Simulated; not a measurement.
## InP (F-43m), random displacements

Computed with DFT r2SCAN, scalar-relativistic, plane waves, PAW. The runs took a 500 eV cutoff, a Γ-centred 6×6×6 mesh and Gaussian smearing (0.05 eV). No spin polarisation. Energies are free energies at this smearing, counted from the undisturbed cell; pressure is positive in compression.

Zero of the scan (as given, not relaxed at this level):

```yaml
crystal:
  lattice:
    - [5.86100, 0.00000, 0.00000]
    - [0.00000, -5.86100, 0.00000]
    - [0.00000, 0.00000, -5.86100]
  atoms:
    - { symbol: In, position: [0.00000, 0.50000, 0.50000] }
    - { symbol: In, position: [0.50000, 0.00000, 0.50000] }
    - { symbol: In, position: [0.50000, 0.50000, 0.00000] }
    - { symbol: In, position: [0.00000, 0.00000, 0.00000] }
    - { symbol: P, position: [0.75000, 0.75000, 0.75000] }
    - { symbol: P, position: [0.25000, 0.25000, 0.75000] }
    - { symbol: P, position: [0.25000, 0.75000, 0.25000] }
    - { symbol: P, position: [0.75000, 0.25000, 0.25000] }
```

The atoms are displaced (Å, in the unstrained cell):

| atom | ux | uy | uz |
| --- | --- | --- | --- |
| In1 | 0.209 | -0.103 | -0.035 |
| In2 | -0.040 | -0.116 | 0.289 |
| In3 | 0.261 | 0.283 | -0.118 |
| In4 | -0.036 | 0.007 | -0.015 |
| P5 | 0.085 | 0.095 | -0.056 |
| P6 | -0.034 | -0.235 | -0.077 |
| P7 | -0.303 | -0.068 | -0.112 |
| P8 | -0.142 | 0.136 | 0.125 |

The cell is not strained.

(1) What are the energy change, the stress and the forces?

Answers

(1) ΔE = 489.7 meV/atom; stress (xx, yy, zz, yz, xz, xy; compression positive) (7.63, 9.54, 9.84, -9.48, -1.22, 1.62) GPa; gap on the mesh 0.79 eV.
```csv
atom,Fx (eV/Å),Fy,Fz
In1,-2.85,1.63,-1.50
In2,-2.07,2.28,-3.66
In3,-3.92,-5.69,4.40
In4,0.35,-0.23,1.55
P5,-1.46,-0.50,0.62
P6,0.90,2.40,-0.34
P7,3.43,-1.37,2.42
P8,5.62,1.49,-3.48
```

Cost: 1 run of about 3 core-minutes, on Arm Neoverse V2 (shared hosts).